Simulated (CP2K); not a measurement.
Runs of CP2K 2026.2 on HfO2. Symmetry: Fm-3m, No. 225, cubic system. Conventional cell: a = 5.115 Å, b = 5.115 Å, c = 5.115 Å, α = 90.00°, β = 90.00°, γ = 90.00°. Hf (site symmetry m-3m) is surrounded by 8 O at 2.21 Å. Around O (site symmetry -43m) lie 4 Hf at 2.21 Å. Measurements of this composition are mostly on another form, of space group No. 14.

```csv
level,potentials or basis,smearing,EPS_DEFAULT,NGRIDS,points a segment of the path (NPOINTS),bands added on the path,CUTOFF of the grids,gap on the mesh (eV),pressure (GPa)
PBEsol,"POTENTIAL_UZH Hf GTH-PBE-q12, O GTH-PBE-q6; TZVP-MOLOPT-PBE-GTH basis",fermi-dirac 0.01 eV,1.0E-10,5,6,4,600 Ry,3.87,(b)
TB-mBJ,"POTENTIAL_UZH Hf GTH-PBE-q12, O GTH-PBE-q6; TZVP-MOLOPT-PBE-GTH basis",fermi-dirac 0.05 eV,1.0E-9,5,8,4,850 Ry,4.25,-
r2SCAN,"POTENTIAL_UZH Hf GTH-SCAN-q12, O GTH-SCAN-q6; TZVP-MOLOPT-SCAN-GTH basis",fermi-dirac 0.01 eV,1.0E-9,5,8,2,850 Ry,(a),-15.5
LDA,"GTH_POTENTIALS Hf GTH-PADE-q12, O GTH-PADE-q6; TZVP-MOLOPT-PBE-GTH basis",fermi-dirac 0.05 eV,1.0E-9,4,6,4,600 Ry,3.73,-30.3
```

Alike in all rows: task band structure; no spin polarisation; cell as given; k mesh 9 × 9 × 9.

Problem. Estimate the missing entries.

Solution. (a) 4.27; (b) -13.9.

Caveats: spin-orbit coupling is left out, which moves the levels of the heavy elements; the basis of atomic orbitals isn't converged, which shifts pressures, moduli and gaps; the potentials were made for another functional, which shifts forces and pressure (some runs); the mesh misses the band edges, which the band path finds closer together (some runs); this is a model potential without an energy functional, so only levels have meaning (some runs); so large a pressure means that the cell lies far from this level's equilibrium, or that cutoff or potentials fall short (some runs); the pressure on the cell as given is tens of GPa (some runs).

A k mesh can miss the band edges, and the runs leave out spin-orbit coupling on Hf.

Wall times with 3 atoms in the input: LDA band structure, 59 s; PBEsol band structure, 64 s; r2SCAN band structure, 2.2 min; TB-mBJ band structure, 3.7 min. They ran on one thread of Arm Neoverse V2. Launch command: `OMP_NUM_THREADS=1 cp2k.psmp -i hfo2_bands.inp -o hfo2_bands.out`. Each time covers all that its run computed. The hosts were shared with other jobs.
